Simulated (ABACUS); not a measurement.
Runs of ABACUS 3.10.1 on VClO. It takes space group Pmmn (No. 59, orthorhombic). Conventional cell: a = 3.300 Å, b = 3.780 Å, c = 7.910 Å, α = 90.00°, β = 90.00°, γ = 90.00°. Around V (site symmetry mm2) lie 4 O at 1.97 to 2.08 Å. Cl (site symmetry mm2) has 2 V at 2.36 Å as nearest neighbours. Around O (site symmetry mm2) lie 4 V at 1.97 to 2.08 Å. 

```tsv
task	level	potentials or basis	k mesh	symmetry key	threshold of the eigensolver	path	points for each segment of the path	gap on the mesh (eV)	pressure (GPa)	moment (μB)	V0 of scaled cells (Å³/atom)	B0 (GPa)	largest force (eV/Å)
single point	PBEsol	PseudoDojo NC SR 0.4.1 PBEsol standard, plane waves	6 × 6 × 3	1	-	-	-	none	-3.0	4.00	-	-	(b)
single point	LDA	PseudoDojo NC SR 0.4.1 LDA standard, plane waves	6 × 6 × 3	1	-	-	-	none	-6.8	4.00	-	-	0.54
single point	PBEsol	PseudoDojo NC SR 0.4.1 PBEsol standard, plane waves	8 × 7 × 4	1	-	-	-	none	(a)	4.00	-	-	0.30
equation of state	PBEsol	PseudoDojo NC SR 0.4.1 PBEsol standard, plane waves	8 × 7 × 4	1	-	-	-	-	-	-	16.02	119	-
equation of state	PBEsol	PseudoDojo NC SR 0.4.1 PBEsol standard, plane waves	6 × 6 × 3	1	-	-	-	-	-	-	16.02	119	-
```

Alike in all rows: spin collinear, ferromagnetic start; cell as given; cutoff (eV) 1143; smearing fermi-dirac 0.05 eV.

Q: Fill in the values left out.

A: (a) -2.9; (b) 0.34.

Caveats: semilocal functionals often make such compounds metallic where correlation or magnetic order opens a gap, which also shifts bond lengths (some runs); the cell was scaled at fixed shape and fractional positions, which overstates the stiffness of a crystal with free parameters, most of all of layers and chains (some runs).

A k mesh can miss the band edges.

A gap of «none» marks a metal or a gap under the smearing width.

Not every run made on this cell is shown here.

Wall-clock times with 6 atoms in the input: LDA band structure, 1.8 min; PBEsol band structure, 1.9 min; PBEsol single point, 3.2 min; PBEsol equation of state (2 runs), 5.3 to 16 min each. They ran on 4 MPI ranks of Intel Xeon 6975P-C (Granite Rapids) or Intel Xeon Platinum 8488C (Sapphire Rapids). Launch command of the longest: `OMP_NUM_THREADS=1 mpirun -np 4 abacus > log`. Each time covers all that its run computed. The hosts were shared with other jobs, which can slow a run.
